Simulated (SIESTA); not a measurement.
LaN under changes of volume

One of the cells (18.666 Å³/atom); the others are scaled copies at fixed shape and fractional positions:

```
La N
1.0
     4.45848    0.00000    0.00000
     0.00000    4.45848    0.00000
     0.00000    0.00000    3.75611
La N
2 2
Direct
  0.00000 0.50000 0.73851
  0.50000 0.00000 0.26149
  0.00000 0.00000 0.00000
  0.50000 0.50000 0.00000
```

The cell comes from a database or a generator and needn't be the stable form of this composition.

```yaml
Program: SIESTA 5.4.2
Functional: LDA
Potentials_or_basis: PseudoDojo 0.4 standard (PBE and LDA files)
Basis: DZP (energy shift 0.003 Ry; two zetas on semicore shells)
Grid_cutoff: 800 Ry
Energy_shift: 0.003 Ry
k_mesh: 6 × 6 × 7
Occupations: fermi-dirac, width 0.05 eV
Spin: no spin polarisation
```

```tsv
volume (Å³/atom)	energy over the lowest point (meV/atom)	pressure (GPa)	gap on the mesh (eV)	largest force (eV/Å)
17.546	?	?	?	?
17.919	18.93	6.7	1.00	1.055
18.293	6.55	4.0	1.03	0.780
18.666	0.33	1.4	1.04	0.492
19.039	0.00	-1.0	1.06	0.249
19.413	4.94	-3.1	1.08	0.015
19.786	14.46	-5.0	1.09	0.214
```

Q: What does the run at 17.546 Å³/atom give?

A: Energy over the lowest point 38.39 meV/atom; pressure 10.0 GPa; gap on the mesh 0.98 eV; largest force 1.360 eV/Å.

Worked out: A Birch-Murnaghan fit of order 3 (a polynomial in V^(-2/3)) to the other rows has its minimum at 18.88 Å³/atom with B0 = V·E''(V) = 118 GPa and B' = 3.9 at fixed shape and positions, which overstates the stiffness. It gives 38.35 meV/atom at 17.546 Å³/atom, against the run's 38.39, and -dE/dV = 9.9 GPa, against 10.0. A straight line through the other rows of the gap, of slope 0.895 eV per unit of ln V, extrapolates to 0.99 eV, against the run's 0.98.

Energies are extrapolated to zero smearing.

Caveats: the potentials were made for another functional, which shifts forces and pressure; spin-orbit coupling is left out, which moves the levels of the heavy elements; an odd mesh through Γ misses points on the zone boundary, where band edges often lie; the basis of atomic orbitals isn't converged, which shifts pressures, moduli and gaps.

Time and hardware: 6 of the runs behind this (LDA single point; inputs of 4 atoms) took 2.2 to 2.4 min of wall time each (median 2.3 min), on one thread of Arm Neoverse V2. Launch command: `siesta < LaN.fdf > LaN.out 2>&1`. The hosts were shared with other jobs, which can slow a run.
